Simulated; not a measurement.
BaMg2Sb2: the change of pressure and energy above lowest point with volume scale

All results are calculated. Free energy against uniform scaling of the volume at fixed shape and fractions; periodic cell, basis, potentials, k mesh and filling as listed.

The cell before it is scaled or strained (space group P-3m1, No. 164):
```
BaMg2Sb2
1.0
      4.7700     0.0000     0.0000
     -2.3850     4.1309     0.0000
      0.0000     0.0000     8.1000
Ba Mg Sb
1 2 2
Direct
  0.00000 0.00000 0.00000
  0.33333 0.66667 0.62470
  0.66667 0.33333 0.37530
  0.33333 0.66667 0.26800
  0.66667 0.33333 0.73200
```

Settings of every row: functional PBEsol; dispersion none; potentials PAW; wave cutoff 420 eV; density cutoff 1680 eV; k mesh 6x6x4; k shift 0x0x0; occupations cold; smearing width 0.05 eV; spin none.

Limits: no spin-orbit coupling, which can matter with elements this heavy.

```
row  volume scale  V (Å³/atom)  pressure (GPa)  energy above lowest point (meV/atom)
  1          0.92       29.367            3.56                                  23.6
  2        0.9467        30.22            2.08                                   8.7
  3        0.9733       31.069            0.79                                   1.2
  4             1       31.921           -0.32                                     0
  5        1.0267       32.773               ?                                     ?
  6        1.0533       33.623           -2.14                                  13.5
  7          1.08       34.475           -2.88                                  26.9
```

Question: what pressure and energy above lowest point should row 5 give?

Worked fit of pressure. Take u = (V_r/V)^(2/3) − 1 with V_r = 31.495 Å³ an atom, which is twice the finite (Eulerian) strain; such expansions in the strain, on which the Birch-Murnaghan equation of state is built, carry the rest volume and the bulk modulus. The shown rows have u = 0.04774, 0.02793, 0.00912, -0.00892, -0.04265, -0.05849. Least squares give pressure = 0.217 + 62.28 × u + 160.9 × u² GPa; a straight line predicts inner rows, each left out in turn, worse (root mean square 0.18 against 0.0097 GPa). The rows lie off it by 0.00, 0.00, -0.01, 0.01, 0.01, 0.00. The pressure vanishes at u = -0.0035, or V = 31.66 Å³ an atom, and there the bulk modulus at fixed shape and fractions is B = −V dP/dV = (2/3)(1 + u) dP/du = 40.6 GPa. Letting shape and atoms relax would as a rule lower it, by much in layered, chain or molecular crystals. The withheld row has u = -0.02617, so the fit gives 0.217 + 62.28 × (-0.02617) + 160.9 × (-0.02617)² = -1.30 GPa.

The calculation gave -1.3 GPa. The fit meets it to the printed digit.

Worked fit of energy above lowest point. Take u = (V_r/V)^(2/3) − 1 with V_r = 31.495 Å³ an atom, which is twice the finite (Eulerian) strain; such expansions in the strain, on which the Birch-Murnaghan equation of state is built, carry the rest volume and the bulk modulus. The shown rows have u = 0.04774, 0.02793, 0.00912, -0.00892, -0.04265, -0.05849. Least squares give energy above lowest point = −0.15 + 65.7 × u + 9034 × u² meV/atom; a straight line predicts inner rows, each left out in turn, worse (root mean square 10 against 0.031 meV/atom). All shown rows lie on it to the printed digit. Its lowest point lies at u = -0.0036, or V = 31.67 Å³ an atom, and the curvature there gives the bulk modulus at fixed shape and fractions, B = (4/9)(1 + u)² E″(u)/V = 40.3 GPa. Letting shape and atoms relax would as a rule lower it, by much in layered, chain or molecular crystals. The withheld row has u = -0.02617, so the fit gives −0.15 + 65.7 × (-0.02617) + 9034 × (-0.02617)² = 4.3 meV/atom.

The calculation gave 4.4 meV/atom. The fit lies 0.1 meV/atom (2.3 % of the value, 0.37 % of the column's range) below it, one unit of the last digit.

Cost: 7 timed runs behind this (inputs of 5 atoms) took 6.6 to 8.1 s of wall time each (median 7.3 s), on one thread of Arm Neoverse V1. The hosts were shared, and the program was a development build.
